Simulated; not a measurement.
MgAl2C2:

```
Al Mg C
1.0
     3.37700    0.00000    0.00000
    -1.68850    2.92457    0.00000
     0.00000    0.00000    5.81700
Al Mg C
2 1 2
Direct
  0.66667 0.33333 0.62270
  0.33333 0.66667 0.37730
  0.00000 0.00000 0.00000
  0.66667 0.33333 0.26540
  0.33333 0.66667 0.73460
```

| Property | Result |
| --- | --- |
| Program | unnamed code |
| Task | relaxation of cell and atoms |
| Functional | r2SCAN |
| Potentials or basis | built-in PAW |
| Cutoff | 500 eV (not typed: the program's choice for these potentials) |
| k mesh | 9 × 9 × 5 |
| Occupations | fermi-dirac, width 0.05 eV |
| Spin | no spin polarisation |

At the start: volume 11.49 Å³/atom.

Question: Where does the relaxation end?

Answer: It ends after 7 steps and the volume is 11.40 Å³/atom (-0.8 %); space group P-3m1 (No. 164, to 0.05 Å).

Step by step:
| step | energy change (eV) | largest force (eV/Å) | volume (Å³) |
| --- | --- | --- | --- |
| 1 | 0.0000 | 3.1222 | 57.45 |
| 2 | -0.3561 | 1.0014 | 56.42 |
| 3 | -0.4566 | 0.5516 | 56.83 |
| 4 | -0.4958 | 0.1959 | 56.96 |
| 5 | -0.5010 | 0.0264 | 56.97 |
| 6 | -0.5011 | 0.0005 | 56.99 |
| 7 | -0.5010 | 0.0004 | 56.99 |

Final structure:
```
Al Mg C
1.0
     3.37273    0.00000    0.00000
    -1.68637    2.92087    0.00000
     0.00000    0.00000    5.78464
Al Mg C
2 1 2
Cartesian
  1.6864 0.9736 3.7569
  0.0000 1.9472 2.0278
  0.0000 0.0000 0.0000
  1.6864 0.9736 1.5639
  0.0000 1.9472 4.2207
```

Caveat: the plane-wave basis is chosen anew once the cell has moved, so the energies of steps on either side of that aren't comparable; the PAW data sets come from PBE, with cores solved anew for the run's functional, which leaves a small shift of forces and pressure.

Timing: the r2SCAN cell relaxation behind this (5 atoms in its input) took 28 s (wall time) on 2 threads of Arm Neoverse V1, with a peak memory of 0.49 GiB. The command was `dft run input.yaml --threads 2 --pin off --max-ram 5632MiB --backend cpu --events-out ev --progress --plain --runs-dir out`. The host was shared, and the program was a development build.
